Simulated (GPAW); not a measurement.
SiC (Moissanite 3C): band structure with PBE

**Measured values to compare with.**

From “Insight into the structural, elastic and electronic properties of a new orthorhombic 6O-SiC polytype”, 2020, pmc:7200658, for a bulk crystal of SiC: band gap 2.4 eV (indirect).

SiC (Moissanite 3C):

```
Si C
1.0
     3.08157    0.00000    0.00000
     1.54079    2.66872    0.00000
     1.54079    0.88957    2.51609
Si C
1 1
Direct
  0.00000 0.00000 0.00000
  0.75000 0.75000 0.75000
```

- Program: GPAW 26.7.0
- Task: band structure
- Functional: PBE
- Potentials or basis: PAW data sets generated in the run's folder for this functional
- Cutoff: 800 eV
- Basis: pw
- k mesh: 10 × 10 × 10
- Occupations: fermi-dirac, width 0.05 eV
- Spin: no spin polarisation
- Maxiter: 150
- Band path: GXWKGLUWLK,UX
- Band points: 60

The pressure is 4.5 GPa, the band gap on the k mesh is 1.35 eV, indirect (least direct gap 4.54 eV) and the band gap along the path is 1.35 eV, indirect (least direct gap 4.54 eV).

Levels at the corners of the path, in eV from the valence-band top:
```csv
point,band 1,band 2,band 3,band 4,band 5,band 6,band 7,band 8
Γ,-15.41,0.00,0.00,0.00,6.26,7.30,7.30,7.30
X,-10.40,-7.80,-3.19,-3.19,1.35,4.31,14.03,14.03
W,-10.16,-7.02,-5.00,-4.70,5.21,9.45,9.47,9.77
K,-10.40,-7.28,-5.55,-2.60,3.10,7.77,11.85,12.46
Γ,-15.41,0.00,0.00,0.00,6.26,7.30,7.30,7.30
L,-11.85,-8.55,-1.05,-1.05,5.43,7.22,7.22,10.08
U,-10.40,-7.28,-5.55,-2.60,3.10,7.77,11.85,12.46
W,-10.16,-7.02,-5.00,-4.70,5.21,9.45,9.47,9.77
L,-11.85,-8.55,-1.05,-1.05,5.43,7.22,7.22,10.08
K,-10.40,-7.28,-5.55,-2.60,3.10,7.77,11.85,12.46
U,-10.40,-7.28,-5.55,-2.60,3.10,7.77,11.85,12.46
X,-10.40,-7.80,-3.19,-3.19,1.35,4.31,14.03,14.03
```

Wall time 14 s on 1 thread of Intel(R) Xeon(R) 6975P-C (Granite Rapids) (shared host), peak memory 0.19 GiB.

Measured gap of SiC: 2.4 eV (indirect; quoted in “Insight into the structural, elastic and electronic properties of a new orthorhombic 6O-SiC polytype”, 2020, pmc:7200658). This calculation gives 1.35 eV (-1.05 eV). The value is that of PBE, without temperature or zero-point motion. Semilocal functionals fall short of measured gaps as a rule.
